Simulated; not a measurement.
CaGa2:

```
Ga Ca
1.0
     4.23886    0.00000    0.00000
    -2.11943    3.67096    0.00000
     0.00000    0.00000    4.41641
Ga Ca
2 1
Direct
  0.66667 0.33333 0.50000
  0.33333 0.66667 0.50000
  0.00000 0.00000 0.00000
```

The cell comes from a database or a generator and needn't be the stable form of this composition.

```yaml
Program: an electronic-structure code
Task: relaxation of cell and atoms
Functional: LDA
Potentials_or_basis: built-in PAW
Cutoff: "420 eV (not typed: the program's choice for these potentials)"
k_mesh: 7 × 7 × 6
Occupations: fermi-dirac, width 0.05 eV
Spin: no spin polarisation
```

At the start: volume 22.91 Å³/atom.

Q: Where does the relaxation end?

A: It ends after 8 steps and the volume is 20.33 Å³/atom (-11.3 %); space group P6/mmm (No. 191, to 0.05 Å).

The path:
| step | energy change (eV) | largest force (eV/Å) | volume (Å³) |
| --- | --- | --- | --- |
| 1 | 0.0000 | 0.0000 | 68.72 |
| 2 | -0.0512 | 0.0000 | 64.92 |
| 3 | -0.0585 | 0.0000 | 63.29 |
| 4 | -0.0692 | 0.0000 | 62.12 |
| 5 | -0.0943 | 0.0000 | 59.79 |
| 6 | -0.1012 | 0.0000 | 60.46 |
| 7 | -0.1023 | 0.0000 | 60.98 |
| 8 | -0.1018 | 0.0000 | 60.98 |

Final structure:
```
CELL_PARAMETERS angstrom
4.26876 0.00000 0.00000
-2.13438 3.69685 0.00000
0.00000 0.00000 3.86400
ATOMIC_POSITIONS crystal
Ga 0.66667 0.33333 0.50000
Ga 0.33333 0.66667 0.50000
Ca 0.00000 0.00000 0.00000
```

Caveat: the plane-wave basis is chosen anew once the cell has moved, so the energies of steps on either side of that aren't comparable; the PAW data sets come from PBE, with cores solved anew for the run's functional, which leaves a small shift of forces and pressure.

Time and hardware: the LDA cell relaxation behind this (3 atoms in its input) needed 8.5 s of wall time on 2 threads of Intel Xeon Platinum 8488C (Sapphire Rapids), with a peak memory of 0.42 GiB. Command: `dft run input.yaml --threads 2 --pin off --max-ram 5632MiB --backend cpu --events-out ev --progress --plain --runs-dir out`. The host was shared with other jobs. The program was a development build.
